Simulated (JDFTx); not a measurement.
Runs of JDFTx 1.7.0 (patched build) on AlAs. It takes space group F-43m (No. 216, cubic). Conventional cell: a = 5.661 Å, b = 5.661 Å, c = 5.661 Å, α = 90.00°, β = 90.00°, γ = 90.00°. As (site symmetry -43m) has 4 Al at 2.45 Å as nearest neighbours. Al (site symmetry -43m) has 4 As at 2.45 Å as nearest neighbours. 

```tsv
task	level	potentials or basis	k mesh	cutoff (eV)	band ratio of the Davidson solver	max SCF steps	SCF threshold on the energy	solver of the electrons	further solve for the empty bands	mesh quality	gap on the mesh (eV)	pressure (GPa)
single point	LDA	PseudoDojo-SR-LDA-0.4.1-standard	8 × 8 × 8	1088	-	100	1e-09 Ha	scf	yes	not flagged	1.35	-1.5
single point	PBEsol	PseudoDojo-SR-PBEsol-0.4.1-standard	8 × 8 × 8	1143	-	100	1e-09 Ha	scf	yes	not flagged	(b)	0.5
screening	PBE	PseudoDojo-SR-PBE-0.5-standard	4 × 4 × 4	1143	-	100	1e-09 Ha	scf	yes	coarse	(a)	2.9
single point	PBE	PseudoDojo-SR-PBE-0.5-standard	8 × 8 × 8	1143	-	100	1e-09 Ha	scf	yes	not flagged	(c)	2.6
single point	PBE	PseudoDojo-SR-PBE-0.5-standard	5 × 5 × 5	1143	-	100	1e-09 Ha	scf	yes	coarse	1.64	2.6
single point	r2SCAN	SG15-PBE-1.2	8 × 8 × 8	1088	-	100	1e-09 Ha	scf	yes	not flagged	1.70	2.0
```

Alike in all rows: no spin polarisation; cell as given; smearing fermi-dirac 0.05 eV.

Estimate the missing entries.

(a) 1.42; (b) 1.33; (c) 1.44.

Caveats: some runs use coarse meshes; the empty levels aren't tightly converged (some runs); an odd mesh through Γ misses points on the zone boundary, where band edges often lie (some runs); the potentials were made for another functional, which shifts forces and pressure (some runs).

A k mesh can miss the band edges, and the runs leave out spin-orbit coupling on As.

The runs don't all hold the same shells in valence.

Run times: 6 timed runs behind this (inputs of 2 atoms) needed 39 s to 6.1 min of wall time each (median 95 s), on one thread of Arm Neoverse V2 or Intel Xeon Platinum 8259CL (Skylake/Cascade Lake). Of these: PBE single point (2 runs), 39 to 92 s each; LDA single point, 91 s; PBEsol single point, 97 s; r2SCAN single point, 6.1 min. Launch command: `jdftx -c 1 -i AlAs.in -o AlAs.out`. The times give a sense of scale, and aren't a controlled comparison. The hosts were shared with other jobs.
